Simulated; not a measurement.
**MgSe: the effect of functional**

Crystal: MgSe.

```xyz
2
Lattice="0.0000 2.7436 2.7436 2.7436 0.0000 2.7436 2.7436 2.7436 0.0000" Properties=species:S:1:pos:R:3 pbc="T T T"
Se    2.7436    2.7436    2.7436
Mg    0.0000    0.0000    0.0000
```

The cell isn't the ideal one: volume scaled by 1.02.

Alike in all runs:

* Program: an electronic-structure code
* Task: single point
* Potentials or basis: all-electron LAPW, scalar-relativistic
* Basis error allowed: 0.001 eV/atom
* k mesh: 8 × 8 × 8
* Occupations: fermi-dirac, width 0.05 eV
* Spin: no spin polarisation

| functional | cutoff | gap on the mesh (eV) | pressure (GPa) |
| --- | --- | --- | --- |
| LDA | 189 eV (chosen from the basis error) | 1.63 | -3.2 |
| PBEsol | 188 eV (chosen from the basis error) | 1.74 | -1.3 |
| r2SCAN | 188 eV (chosen from the basis error) | ? | ? |

**Question.** What does the run with functional r2SCAN give?

**Answer.** gap on the mesh 2.46 eV; pressure -0.6 GPa.

A k mesh can miss the band edges.

Runs at the PBE level aren't shown here.

Wall-clock times with 2 atoms in the input: LDA single point, 1.4 s; PBEsol single point, 1.5 s; r2SCAN single point, 2 s. They ran on one thread of AMD EPYC 9R45 (Zen 5). The times give a sense of scale, and aren't a controlled comparison. The hosts were shared with other jobs. The program was a development build.
